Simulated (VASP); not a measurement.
A calculation with VASP 6.6.1 of TiS2 (ASE script, structure by space group and Wyckoff sites):

Contents of run.py:

```python
from ase.calculators.vasp import Vasp
from ase.dft.bandgap import bandgap
from ase.spacegroup import crystal

atoms = crystal(
    ['Ti', 'S'],
    basis=[[0.0, 0.0, 0.0], [0.6666666667, 0.3333333333, 0.75]],
    spacegroup=164,
    setting=1,
    cellpar=[3.412, 3.412, 5.695, 90.0, 90.0, 120.0],
    primitive_cell=True,
)
calc = Vasp(
    directory='calc',
    xc='pbe',
    pp='PBE',
    setups='materialsproject',
    prec='Accurate',
    encut=520,
    ediff=1e-06,
    ismear=0,
    sigma=0.05,
    lreal=False,
    lasph=True,
    nelm=100,
    algo='Normal',
    isif=2,
    lwave=False,
    lcharg=False,
    kpts=[9, 9, 5],
    gamma=True,
    nbands=18,
)
atoms.calc = calc

print('energy (eV):', atoms.get_potential_energy())
print('free energy (eV):', atoms.get_potential_energy(force_consistent=True))
print('forces (eV/A):')
print(atoms.get_forces())
print('stress (eV/A^3, Voigt):', atoms.get_stress())
print('Fermi level (eV):', calc.get_fermi_level())
gap, top, bottom = bandgap(calc)
print('band gap (eV):', gap, 'from (spin, k, band)', top, 'to', bottom)
```

Potentials or basis: VASP PAW PBE potentials, release 64 (Ti_pv, S).

The run is started by

```bash
$ python run.py
```

Problem. Write the same calculation in another form: native input, structure from a POSCAR.

Solution. As run:

INCAR

```
PREC = Accurate
ENCUT = 520
EDIFF = 1E-6
ISMEAR = 0
SIGMA = 0.05
LREAL = False
LASPH = True
NELM = 60
ALGO = Normal
ISIF = 2
LWAVE = False
LCHARG = True
GGA = PE
LELF = True
LVHAR = True
```

KPOINTS

```
Automatic mesh
0
Gamma
  9 9 5
```

Contents of POSCAR:

```
TiS2
1.0
    3.4120000000      0.0000000000      0.0000000000
   -1.7060000000      2.9548786777      0.0000000000
    0.0000000000      0.0000000000      5.6950000000
Ti S
1 2
Direct
    0.0000000000      0.0000000000      0.0000000000
    0.6666666667      0.3333333333      0.7500000000
    0.3333333333      0.6666666667      0.2500000000
```

Potentials or basis: VASP PAW PBE potentials, release 64 (Ti_pv, S).

The run is started by

```console
$ cat potpaw_PBE.64/Ti_pv/POTCAR potpaw_PBE.64/S/POTCAR > POTCAR
$ mpirun -np 1 vasp_std > vasp.out
```

Both were run:

|  | ASE script, structure by space group and Wyckoff sites | native input, structure from a POSCAR |
| --- | --- | --- |
| Pressure | 0.4 GPa | 0.3 GPa |
| Largest force | 0.113 eV/Å | 0.113 eV/Å |
| Band gap on the k mesh | none (metal or under the smearing width) | none (metal or under the smearing width) |

Keys that steer only the numerical path or the files written may differ.

Of two timed runs behind this (PBE single point; inputs of 3 atoms), the shorter needed 24 s of wall time and the longer 28 s, on one MPI rank of Intel Xeon Platinum 8559C (Emerald Rapids). The hosts were shared with other jobs, which can slow a run.
